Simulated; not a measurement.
SnAu (Yuanjiangite): convergence with scf exx energy threshold

Input of the first run (scf exx energy threshold 0.01); the others differ in this setting and in those tied to it:

Contents of input.yaml:

```yaml
crystal:
  lattice:
    - [4.314, 0.0, 0.0]
    - [-2.157, 3.7360335919, 0.0]
    - [0.0, 0.0, 5.512]
  atoms:
    - { symbol: Au, position: [0.0, 0.0, 0.5] }
    - { symbol: Au, position: [0.0, 0.0, 0.0] }
    - { symbol: Sn, position: [0.6666666667, 0.3333333333, 0.75] }
    - { symbol: Sn, position: [0.3333333333, 0.6666666667, 0.25] }
hamiltonian:
  xc: hse06
  pseudopotentials: { kind: paw }
kpoints:
  mp_grid: { grid: [4, 4, 3] }
scf:
  occupations: { method: gaussian, width: 0.05 }
  exx: { energy_threshold: 0.01 }
output:
  forces: true
  stress: true
  eigenvalues: true
```

Potentials or basis: built-in PAW.

Launch:

```sh
$ dft run input.yaml --threads 2 --pin off --max-ram 5632MiB --backend cpu --events-out ev --progress --plain --runs-dir out
```

Hardware: 2 threads of Intel(R) Xeon(R) Platinum 8488C (Sapphire Rapids) (shared host).

| scf exx energy threshold | energy less the tightest run, at zero smearing (meV/atom) | SCF cycles | CPU time (s) | peak memory (GiB) |
| --- | --- | --- | --- | --- |
| 0.01 | 0.00 | 16 | 32 | 1.1 |
| 0.001 | 0.00 | 16 | 32 | 1.1 |
| 0.0001 | 0.00 | 16 | 32 | 1.2 |
| 1e-05 | 0.00 | 16 | 32 | 1.2 |
| 1e-06 | 0.00 | 17 | 32 | 1.2 |
| 1e-07 | 0.00 | 19 | 35 | 1.2 |

Against the tightest run, the energy stays within 1 meV/atom from 0.01 on. The tightest run that finished is the yardstick and may itself not be fully converged.

Caveat, for the tightest run too: the k mesh is coarse (spacing up to 0.42 Å⁻¹), so the values aren't converged, least of all with exact exchange. Spin-orbit coupling is left out, which matters for the levels of Au.
